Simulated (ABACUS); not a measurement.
Crystal: TbAu.

```xyz
2
Lattice="3.5760 0.0000 0.0000 0.0000 3.5760 0.0000 0.0000 0.0000 3.5760" Properties=species:S:1:pos:R:3 pbc="T T T"
Au    0.0000    0.0000    0.0000
Tb    1.7880    1.7880    1.7880
```

| Item | Value |
| --- | --- |
| Program | ABACUS 3.10.1 |
| Task | single point |
| Functional | PBE |
| Potentials or basis | PseudoDojo NC SR 0.4.1 PBE standard, lanthanides 3+ (f in core) |
| Cutoff | 1034 eV |
| Density cutoff | 4136 eV |
| Basis | plane waves |
| k mesh | 8 × 8 × 8 |
| Occupations | fermi-dirac, width 0.05 eV |
| Spin | collinear spin, ferromagnetic start |
| Starting moments | [1.0, 1.0] μB |

On this cell: largest force zero by symmetry; net moment 0.00 μB per cell; band gap on the k mesh none (metal or under the smearing width).

The same run follows on a disturbed copy (atoms moved at random, drawn with an rms of 0.05 Å):

```
Au Tb
1.0
     3.57600    0.00000    0.00000
     0.00000    3.57600    0.00000
     0.00000    0.00000    3.57600
Au Tb
1 1
Direct
  0.00280 0.00345 0.99491
  0.49822 0.50308 0.49952
```

What changes?

The energy (extrapolated to zero smearing) moves by +0.4 meV/atom; largest force 0.061 eV/Å; net moment 0.00 μB per cell; band gap on the k mesh none (metal or under the smearing width).

Forces in eV/Å, atoms in the order of the input:
```
Au  -0.043 -0.003  0.043
Tb   0.043  0.003 -0.043
```

Caveats: the magnetic or orbital state may not be the lowest; all typed moments are zero, and the program then starts from 1 μB on every atom; the 4f electrons are frozen in the core as for a trivalent ion, so they carry no moment and show no levels; there are fewer bands than atomic start orbitals, so a level may be missed at k points of high symmetry (some runs).

Time and hardware: of two timed runs behind this (PBE single point; inputs of 2 atoms), the shorter took 19 s of wall time and the longer 2.3 min, on 4 MPI ranks of Intel Xeon Platinum 8488C (Sapphire Rapids). Launch command: `OMP_NUM_THREADS=1 mpirun -np 4 abacus > log`. The hosts were shared with other jobs.
